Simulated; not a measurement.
A 5-atom cell of BaCu2Se2 started from a crystallographic database, relaxed with r2SCAN: 4 runs in a PAW code, each a calculation of independent-particle optics. It is tetragonal, I4/mmm (No. 139); a = 4.037 Å, c = 13.191 Å in the conventional setting, 21.50 Å³ an atom. Around Ba lie 8 Se at 3.39 Å; around Cu lie 4 Se at 2.50 Å; around Se lie 4 Cu at 2.50 Å and 4 Ba at 3.39 Å. Spin-unpolarised throughout; all numbers are computed.

```
Ba Cu Se
1.0
    -2.01868    2.01868    6.59568
     2.01868   -2.01868    6.59568
     2.01868    2.01868   -6.59568
Ba Cu Se
1 2 2
Direct
  0.00000 0.00000 0.00000
  0.75000 0.25000 0.50000
  0.25000 0.75000 0.50000
  0.36206 0.36206 0.00000
  0.63794 0.63794 0.00000
```

On meshes this coarse, single peaks can be features of the mesh. No local fields, no excitons; the zone sum runs over the cells of the mesh, and ε∞ includes the bands left out of the spectrum. Up to four peaks are listed, those above 15 % of the tallest and inside the complete range; the four can differ from row to row. Rows marked drawn have settings drawn at random (some not listed).

| functional | k mesh | broadening (eV) | scissors (eV) | range (eV) | settings | direct gap on the mesh before scissors (eV) | ε∞ xx | ε∞ yy | ε∞ zz | complete up to (eV) | tallest peaks of mean ε₂ (eV) |
| --- | --- | --- | --- | --- | --- | --- | --- | --- | --- | --- | --- |
| PBE | 6×6×6 | 0.1 | 0.00 | 0–12 | chosen | 0.45 | 12.75 | 12.75 | 12.16 | 12.0 | 2.40 4.00 6.10 6.40 |
| r2SCAN | 6×6×6 | 0.1 | 0.00 | 0–12 | chosen | 0.69 | 9.75 | 9.75 | 9.71 | 12.0 | 4.15 4.40 6.60 6.90 |
| PBE | 6×6×6 | 0.1 | 0.77 (to HSE06) | 0–12 | chosen | 0.45 | 9.88 | 9.88 | 9.89 | 12.0 | 3.15 4.75 6.90 7.15 |

Question: Estimate from these rows what the further settings give.
```csv
functional,k mesh,broadening (eV),scissors (eV),range (eV),settings
PBE,6×6×6,0.03,0.00,2–30,drawn
```

Answer:
```json
{"functional": "PBE", "k mesh": "6×6×6", "broadening (eV)": "0.03", "scissors (eV)": "0.00", "range (eV)": "2–30", "settings": "drawn", "direct gap on the mesh before scissors (eV)": "0.45", "ε∞ xx": "12.72", "ε∞ yy": "12.72", "ε∞ zz": "12.15", "complete up to (eV)": "30.0", "tallest peaks of mean ε₂ (eV)": "2.40 4.00 6.10 6.40"}
```

Spin-orbit coupling is left out.

Timing: 4 timed runs behind this (inputs of 5 atoms) took 67 s to 1.8 min of wall time each, on 2 threads of AMD EPYC 7R13 (Zen 3). Launch command: `dft run input.yaml --threads 2 --pin off --max-ram 29491MiB --backend cpu --events-out ev --progress --plain --runs-dir out`. The hosts were shared, so the times are rough. The program was a development build.
